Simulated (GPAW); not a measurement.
Runs of GPAW 26.7.0 on CdSe (Cadmoselite). The structure is hexagonal, space group P6_3mc (No. 186). The conventional cell has a = 4.300 Å, b = 4.300 Å, c = 7.020 Å, α = 90.00°, β = 90.00°, γ = 120.00°. Cd (site symmetry 3m) is surrounded by 4 Se at 2.61 to 2.70 Å. Around Se (site symmetry 3m) lie 4 Cd at 2.61 to 2.70 Å. 

| task | level | potentials or basis | spin | cell | band path | band points | spin axis theta (degrees) | spin axis phi (degrees) | soc after scf | gap on the mesh (eV) | pressure (GPa) | V0 of scaled cells (Å³/atom) | relaxed volume (Å³/atom) | B0 (GPa) | largest force (eV/Å) |
| --- | --- | --- | --- | --- | --- | --- | --- | --- | --- | --- | --- | --- | --- | --- | --- |
| band structure | BEEF-vdW | GPAW PAW data sets (gpaw-data 1.2.1), pw | SOC, no magnetisation | as given | GMKGALHA,LM,KH | 60 | 90 | 45 | second variation | 0.69 | - | - | - | - | 0.30 |
| equation of state | LDA | PAW data sets generated in the run's folder for this functional, pw | off | as given | - | - | - | - | - | - | - | (b) | - | 58 | - |
| relaxation of cell and atoms | AM05 | PAW data sets generated in the run's folder for this functional, pw | off | relaxed | - | - | - | - | - | (a) | -0.1 | - | (c) | - | 0.01 |
| equation of state | C09-vdW | GPAW PAW data sets (gpaw-data 1.2.1), pw | off | as given | - | - | - | - | - | - | - | 28.51 | - | 51 | - |
| relaxation of cell and atoms | revPBE+D4 | the program's PAW data sets (release 1.2.1) made for this functional, pw | off | relaxed | - | - | - | - | - | 0.78 | 0.0 | - | 28.40 | - | 0.02 |

Alike in all rows: k mesh 5 × 5 × 3; cutoff (eV) 600; smearing fermi-dirac 0.05 eV.

Q: Estimate the missing entries.

A: (a) 0.62; (b) 27.10; (c) 28.37.

Caveats: the PAW data sets were made with another functional, which shifts forces and pressure a little (some runs); the cell was scaled at fixed shape and fractional positions, which overstates the stiffness of a crystal with free parameters, most of all of layers and chains (some runs); the real-space grid changes only in steps as the cell moves (some runs); spin-orbit coupling was added after a scalar SCF, so levels and gaps hold it while energy, forces, pressure and moments don't (some runs); this program's spin-orbit splittings come out too wide for heavy elements (some runs).

A k mesh can miss the band edges, and rows without SOC leave out spin-orbit coupling on Cd, Se.

Runs at the PBE level aren't shown here.

Wall time of the runs with 4 atoms in the input: revPBE+D4 cell relaxation, 77 s; BEEF-vdW band structure, 86 s; LDA equation of state, 96 s; AM05 cell relaxation, 97 s; C09-vdW equation of state, 2.5 min. They ran on one thread of various AMD EPYC, Arm Neoverse and Intel Xeon processors. Each time covers all that its run computed. The hosts were shared with other jobs, which can slow a run.
